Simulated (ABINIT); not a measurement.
# ScRh3C (Pm-3m) in ABINIT: reference runs

Reference runs on ScRh3C: the cell as given and a disturbed copy.

Everything below comes from runs of ABINIT 10.8.3 (patched build). Logs are shortened: lines on timing, memory, paths and dates and some standing lists are left out, and cuts for length are marked. The log counts tension as positive stress, the text compression.

### 1 The structure

The structure is cubic, space group Pm-3m (No. 221). The conventional cell has a = 4.075 Å, b = 4.075 Å, c = 4.075 Å, α = 90.00°, β = 90.00°, γ = 90.00°. Around Rh (site symmetry 4/mmm) lie 2 C at 2.04 Å. Sc (site symmetry m-3m) is surrounded by 12 Rh at 2.88 Å. C (site symmetry m-3m) is surrounded by 6 Rh at 2.04 Å.

The cell comes from a database or a generator and needn't be the stable form of this composition.

### 2 Single point, PBE

Input file run.abi:

```
# Pseudopotentials
pp_dirpath "./"
pseudos "Rh.GGA_PBE-JTH.xml, Sc.GGA_PBE-JTH.xml, C.GGA_PBE-JTH.xml"

# Structure
acell 4.07473446 4.07473446 4.07473446 Angstrom
rprim
     1.0000000000     0.0000000000     0.0000000000
     0.0000000000     1.0000000000     0.0000000000
     0.0000000000     0.0000000000     1.0000000000
ntypat 3
znucl 45 21 6
natom 5
typat 1 1 1 2 3
xred
     0.5000000000     0.5000000000     0.0000000000
     0.5000000000     0.0000000000     0.5000000000
     0.0000000000     0.5000000000     0.5000000000
     0.0000000000     0.0000000000     0.0000000000
     0.5000000000     0.5000000000     0.5000000000

# Plane-wave basis
ecut 517.016339 eV
pawecutdg 38.0

# k points
kptopt 1
ngkpt 7 7 7
nshiftk 1
shiftk 0.0 0.0 0.0

# Exchange and correlation
ixc 11

# Bands and occupations
nband 40
occopt 3
tsmear 0.00183747

# SCF cycle
nstep 100
tolvrs 1.0e-9

# Output
iomode 3
prtwf 0
prtden 0
prteig 0
prtebands 0
```

Potentials or basis: JTH PAW PBE v2.0.

Launch:

```sh
abinit run.abi > log 2>&1
```

run.abo:

```text
.Version 10.8.3 of ABINIT
 Symmetries : space group Pm -3 m (#221); Bravais cP (primitive cubic)
================================================================================
 Values of the parameters that define the memory need of the present run
     intxc =       0    ionmov =       0      iscf =      17    lmnmax =      18
     lnmax =       6     mgfft =      32  mpssoang =       3    mqgrid =    3001
     natom =       5  nloc_mem =       2    nspden =       1   nspinor =       1
    nsppol =       1      nsym =      48    n1xccc =       1    ntypat =       3
    occopt =       3   xclevel =       2
       mpw =        1825          nfft =       32768          nkpt =          20
 PAW method is used; the additional fine FFT grid is defined by:
   mgfftf=        45    nfftf =     91125
================================================================================
================================================================================

--------------------------------------------------------------------------------
------------- Echo of variables that govern the present computation ------------
--------------------------------------------------------------------------------
 -outvars: echo values of preprocessed input variables --------
            acell      7.7001321652E+00  7.7001321652E+00  7.7001321652E+00 Bohr
              amu      1.02905500E+02  4.49559100E+01  1.20110000E+01
             ecut      1.90000000E+01 Hartree
              ixc          11
         kptrlatt        7    0    0      0    7    0      0    0    7
          kptrlen      5.39009252E+01
            natom           5
            nband          40
            ngfft          32      32      32
          ngfftdg          45      45      45
             nkpt          20
            nstep         100
             nsym          48
           ntypat           3
           occopt           3
        pawecutdg      3.80000000E+01 Hartree
         pawxcdev           0
           prtden           0
        prtebands           0
           prteig           0
            prtwf           0
          spgroup         221
           tolvrs      1.00000000E-09
           tsmear      1.83747000E-03 Hartree
            typat      1  1  1  2  3
           useylm           1
           xangst      2.0373672300E+00  2.0373672300E+00  0.0000000000E+00
                       2.0373672300E+00  0.0000000000E+00  2.0373672300E+00
                       0.0000000000E+00  2.0373672300E+00  2.0373672300E+00
                       0.0000000000E+00  0.0000000000E+00  0.0000000000E+00
                       2.0373672300E+00  2.0373672300E+00  2.0373672300E+00
            xcart      3.8500660826E+00  3.8500660826E+00  0.0000000000E+00
                       3.8500660826E+00  0.0000000000E+00  3.8500660826E+00
                       0.0000000000E+00  3.8500660826E+00  3.8500660826E+00
                       0.0000000000E+00  0.0000000000E+00  0.0000000000E+00
                       3.8500660826E+00  3.8500660826E+00  3.8500660826E+00
             xred      5.0000000000E-01  5.0000000000E-01  0.0000000000E+00
                       5.0000000000E-01  0.0000000000E+00  5.0000000000E-01
                       0.0000000000E+00  5.0000000000E-01  5.0000000000E-01
                       0.0000000000E+00  0.0000000000E+00  0.0000000000E+00
                       5.0000000000E-01  5.0000000000E-01  5.0000000000E-01
            znucl       45.00000   21.00000    6.00000

================================================================================

 chkinp: Checking input parameters for consistency.

================================================================================
== DATASET  1 ==================================================================

--- !DatasetInfo
iteration_state: {dtset: 1, }
dimensions: {natom: 5, nkpt: 20, mband: 40, nsppol: 1, nspinor: 1, nspden: 1, mpw: 1825, }
cutoff_energies: {ecut:  19.0, pawecutdg:  38.0, }
electrons: {nelect:   6.60000000E+01, charge:   0.00000000E+00, occopt:   3.00000000E+00, tsmear:   1.83747000E-03, }
meta: {optdriver: 0, ionmov: 0, optcell: 0, iscf: 17, paral_kgb: 0, }
...

 Exchange-correlation functional for the present dataset will be:
  GGA: Perdew-Burke-Ernzerhof functional - ixc=11
  J.P.Perdew, K.Burke, M.Ernzerhof, PRL 77, 3865 (1996)

 Real(R)+Recip(G) space primitive vectors, cartesian coordinates (Bohr,Bohr^-1):
 R(1)=  7.7001322  0.0000000  0.0000000  G(1)=  0.1298679  0.0000000  0.0000000
 R(2)=  0.0000000  7.7001322  0.0000000  G(2)=  0.0000000  0.1298679  0.0000000
 R(3)=  0.0000000  0.0000000  7.7001322  G(3)=  0.0000000  0.0000000  0.1298679
 Unit cell volume ucvol=  4.5655651E+02 bohr^3
[... 121 lines left out ...]
    4        2.41051          9.14416157
    5        1.50737          2.43653625

================================================================================

 ----iterations are completed or convergence reached----

 Mean square residual over all n,k,spin=   10.657E-08; max=  85.225E-06
 reduced coordinates (array xred) for    5 atoms
       0.500000000000      0.500000000000      0.000000000000
       0.500000000000      0.000000000000      0.500000000000
       0.000000000000      0.500000000000      0.500000000000
       0.000000000000      0.000000000000      0.000000000000
       0.500000000000      0.500000000000      0.500000000000
 rms dE/dt=  0.0000E+00; max dE/dt=  0.0000E+00; dE/dt below (all hartree)
    1       0.000000000000      0.000000000000      0.000000000000
    2       0.000000000000      0.000000000000      0.000000000000
    3       0.000000000000      0.000000000000      0.000000000000
    4       0.000000000000      0.000000000000      0.000000000000
    5       0.000000000000      0.000000000000      0.000000000000

 cartesian coordinates (angstrom) at end:
    1      2.03736723000000     2.03736723000000     0.00000000000000
    2      2.03736723000000     0.00000000000000     2.03736723000000
    3      0.00000000000000     2.03736723000000     2.03736723000000
    4      0.00000000000000     0.00000000000000     0.00000000000000
    5      2.03736723000000     2.03736723000000     2.03736723000000

 cartesian forces (hartree/bohr) at end:
    1     -0.00000000000000    -0.00000000000000    -0.00000000000000
    2     -0.00000000000000    -0.00000000000000    -0.00000000000000
    3     -0.00000000000000    -0.00000000000000    -0.00000000000000
    4     -0.00000000000000    -0.00000000000000    -0.00000000000000
    5     -0.00000000000000    -0.00000000000000    -0.00000000000000
 frms,max,avg= 0.0000000E+00 0.0000000E+00   0.000E+00  0.000E+00  0.000E+00 h/b

 cartesian forces (eV/Angstrom) at end:
    1     -0.00000000000000    -0.00000000000000    -0.00000000000000
    2     -0.00000000000000    -0.00000000000000    -0.00000000000000
    3     -0.00000000000000    -0.00000000000000    -0.00000000000000
    4     -0.00000000000000    -0.00000000000000    -0.00000000000000
    5     -0.00000000000000    -0.00000000000000    -0.00000000000000
 frms,max,avg= 0.0000000E+00 0.0000000E+00   0.000E+00  0.000E+00  0.000E+00 e/A
 length scales=  7.700132165199  7.700132165199  7.700132165199 bohr
              =  4.074734460000  4.074734460000  4.074734460000 angstroms
 Fermi (or HOMO) energy (hartree) =   0.49913   Average Vxc (hartree)=  -0.45504
 Eigenvalues (hartree) for nkpt=  20  k points:
 kpt#   1, nband= 40, wtk=  0.00292, kpt=  0.0000  0.0000  0.0000 (reduced coord)
  -2.39546   -2.39365   -2.39365   -1.33403   -1.23209   -1.23209   -1.23209   -1.20816
  -1.20816   -1.20816   -1.20771   -1.20771   -1.20771   -0.54790   -0.54790   -0.54790
  -0.02243    0.26655    0.31194    0.31194    0.31194    0.32336    0.32336    0.38276
   0.38276    0.38276    0.41522    0.41522    0.41522    0.43248    0.43248    0.49621
   0.49621    0.49621    0.49849    0.58847    0.58847    0.62333    0.62333    0.62333
      occupation numbers for kpt#   1
   2.00000    2.00000    2.00000    2.00000    2.00000    2.00000    2.00000    2.00000
   2.00000    2.00000    2.00000    2.00000    2.00000    2.00000    2.00000    2.00000
   2.00000    2.00000    2.00000    2.00000    2.00000    2.00000    2.00000    2.00000
   2.00000    2.00000    2.00000    2.00000    2.00000    2.00000    2.00000    1.66099
   1.66099    1.66099    1.17299    0.00000    0.00000    0.00000    0.00000    0.00000
 prteigrs : prtvol=0 or 1, do not print more k-points.

--- !EnergyTerms
iteration_state     : {dtset: 1, }
comment             : Components of total free energy in Hartree
kinetic             :  5.51761802037670E+01
hartree             :  7.92222826083504E+01
xc                  : -2.07810713496743E+01
Ewald energy        : -3.00127245228130E+02
psp_core            :  1.24489745417412E+01
local_psp           : -2.83847056407144E+02
PAW spherical_terms :  7.07835759850941E+01
internal            : -3.87124359645996E+02
'-kT*entropy'       : -2.86333386929193E-04
total_energy        : -3.87124645979383E+02
total_energy_eV     : -1.05341982670836E+04
...

--- !EnergyTermsDC
iteration_state     : {dtset: 1, }
comment             : '"Double-counting" decomposition of free energy'
band_energy         : -3.01927680701633E+01
Ewald energy        : -3.00127245228130E+02
psp_core            :  1.24489745417412E+01
xc_dc               : -7.36642155146061E+01
PAW spherical_terms :  4.41091055610152E+00
internal            : -3.87124343715057E+02
'-kT*entropy'       : -2.86333386929193E-04
total_energy_dc     : -3.87124630048444E+02
total_energy_dc_eV  : -1.05341978335807E+04
...

--- !EnergyTermsWithPAWCore
iteration_state     : {dtset: 1, }
comment             : 'Components of total free energy, including PAW core contributions'
Total energy        : -1.51555684238817E+04
Total energy DC     : -1.51555684079508E+04
Total energy (eV)   : -4.12404026159639E+05
Total energy DC (eV): -4.12404025726136E+05
...

 Cartesian components of stress tensor (hartree/bohr^3)
  sigma(1 1)= -8.74330569E-05  sigma(3 2)=  0.00000000E+00
  sigma(2 2)= -8.74330569E-05  sigma(3 1)=  0.00000000E+00
  sigma(3 3)= -8.74330569E-05  sigma(2 1)=  0.00000000E+00

-Cartesian components of stress tensor (GPa)         [Pressure=  2.5724E+00 GPa]
- sigma(1 1)= -2.57236935E+00  sigma(3 2)=  0.00000000E+00
- sigma(2 2)= -2.57236935E+00  sigma(3 1)=  0.00000000E+00
- sigma(3 3)= -2.57236935E+00  sigma(2 1)=  0.00000000E+00

== END DATASET(S) ==============================================================
================================================================================

 -outvars: echo values of variables after computation  --------
            acell      7.7001321652E+00  7.7001321652E+00  7.7001321652E+00 Bohr
           etotal     -3.8712463005E+02
            fcart     -0.0000000000E+00 -0.0000000000E+00 -0.0000000000E+00
                      -0.0000000000E+00 -0.0000000000E+00 -0.0000000000E+00
                      -0.0000000000E+00 -0.0000000000E+00 -0.0000000000E+00
                      -0.0000000000E+00 -0.0000000000E+00 -0.0000000000E+00
                      -0.0000000000E+00 -0.0000000000E+00 -0.0000000000E+00
           strten     -8.7433056943E-05 -8.7433056943E-05 -8.7433056943E-05
                       0.0000000000E+00  0.0000000000E+00  0.0000000000E+00
           xangst      2.0373672300E+00  2.0373672300E+00  0.0000000000E+00
                       2.0373672300E+00  0.0000000000E+00  2.0373672300E+00
                       0.0000000000E+00  2.0373672300E+00  2.0373672300E+00
                       0.0000000000E+00  0.0000000000E+00  0.0000000000E+00
                       2.0373672300E+00  2.0373672300E+00  2.0373672300E+00
             xred      5.0000000000E-01  5.0000000000E-01  0.0000000000E+00
                       5.0000000000E-01  0.0000000000E+00  5.0000000000E-01
                       0.0000000000E+00  5.0000000000E-01  5.0000000000E-01
                       0.0000000000E+00  0.0000000000E+00  0.0000000000E+00
                       5.0000000000E-01  5.0000000000E-01  5.0000000000E-01
 Calculation completed.
```

It took 2 min on 1 thread of Arm Neoverse V1, shared host; peak memory 0.15 GiB.

What came out:

- Free energy: -10534.1978 eV
- Pressure: 2.6 GPa
- Band gap on the k mesh: none (metal or under the smearing width)
- Valence electrons inside the program's atomic spheres: Rh 14.99; Sc 9.14; C 2.44

### 3 Single point, PBE (atoms moved at random, drawn with an rms of 0.05 Å)

run.abi, as its differences from that of step 2:

```diff
@@ -15,10 +15,13 @@
 xred
-     0.5000000000     0.5000000000     0.0000000000
-     0.5000000000     0.0000000000     0.5000000000
-     0.0000000000     0.5000000000     0.5000000000
-     0.0000000000     0.0000000000     0.0000000000
-     0.5000000000     0.5000000000     0.5000000000
+     0.5073430000     0.5062910000     0.0051050000
+     0.5054540000    -0.0030180000     0.5102260000
+     0.0056260000     0.5081440000     0.4970310000
+     0.0034700000    -0.0005370000    -0.0025890000
+     0.4976120000     0.4971640000     0.4960940000
+chkprim 0
+chksymtnons 0
+tolsym 1.0e-6
 
 # Plane-wave basis
-ecut 517.016339 eV
+ecut 19.0
 pawecutdg 38.0
@@ -37,3 +40,3 @@
 occopt 3
-tsmear 0.00183747
+tsmear 0.05 eV
 
@@ -49 +52,2 @@
 prtebands 0
+enunit 2
```

Potentials or basis: JTH PAW PBE v2.0.

Launch:

```sh
abinit run.abi > log 2>&1
```

run.abo:

```text
.Version 10.8.3 of ABINIT
 Symmetries : space group P1 (#  1); Bravais aP (primitive triclinic)
================================================================================
 Values of the parameters that define the memory need of the present run
     intxc =       0    ionmov =       0      iscf =      17    lmnmax =      18
     lnmax =       6     mgfft =      32  mpssoang =       3    mqgrid =    3001
     natom =       5  nloc_mem =       2    nspden =       1   nspinor =       1
    nsppol =       1      nsym =       1    n1xccc =       1    ntypat =       3
    occopt =       3   xclevel =       2
       mpw =        1825          nfft =       32768          nkpt =         172
 PAW method is used; the additional fine FFT grid is defined by:
   mgfftf=        45    nfftf =     91125
================================================================================
================================================================================

--------------------------------------------------------------------------------
------------- Echo of variables that govern the present computation ------------
[... 323 lines left out ...]

 -outvars: echo values of variables after computation  --------
            acell      7.7001321652E+00  7.7001321652E+00  7.7001321652E+00 Bohr
           etotal     -3.8712386642E+02
            fcart     -4.4907412065E-04 -2.4255102523E-03 -7.0857985572E-03
                       6.4921517714E-04  5.4409991951E-03 -3.6205826794E-03
                      -4.9734826336E-03 -3.5173886345E-03  3.6309738254E-03
                       7.8829805260E-04  2.0165775324E-03  2.3334828923E-03
                       3.9850435245E-03 -1.5146778407E-03  4.7419245189E-03
           strten     -9.9975160281E-05 -9.3512243465E-05 -1.0054649654E-04
                       3.1710605034E-06  3.6061417475E-07  7.1175598795E-07
           xangst      2.0672880051E+00  2.0630013845E+00  2.0801519418E-02
                       2.0595908317E+00 -1.2297548600E-02  2.0790354646E+00
                       2.2924456072E-02  2.0705518674E+00  2.0252693434E+00
                       1.4139328576E-02 -2.1881324050E-03 -1.0549487517E-02
                       2.0276367641E+00  2.0258112831E+00  2.0214513172E+00
             xred      5.0734300000E-01  5.0629100000E-01  5.1050000000E-03
                       5.0545400000E-01 -3.0180000000E-03  5.1022600000E-01
                       5.6260000000E-03  5.0814400000E-01  4.9703100000E-01
                       3.4700000000E-03 -5.3700000000E-04 -2.5890000000E-03
                       4.9761200000E-01  4.9716400000E-01  4.9609400000E-01
 Calculation completed.
```

It took 18 min on 1 thread of Arm Neoverse V1, shared host; peak memory 0.4 GiB.

What came out:

```
Free energy                                           : -10534.1771 eV
Pressure                                              : 2.9 GPa
Largest force                                         : 0.386 eV/Å
Band gap on the k mesh                                : none (metal or under the smearing width)
Valence electrons inside the program's atomic spheres : Rh 14.99, 14.98; Sc 9.14; C 2.44
```

Forces in eV/Å, atoms in the order of the input:
```
Rh  -0.023 -0.125 -0.364
Rh   0.033  0.280 -0.186
Rh  -0.256 -0.181  0.187
Sc   0.041  0.104  0.120
C    0.205 -0.078  0.244
```

Stress tensor (GPa, compression positive):
```
 2.94 -0.02 -0.01
-0.02  2.75 -0.09
-0.01 -0.09  2.96
```
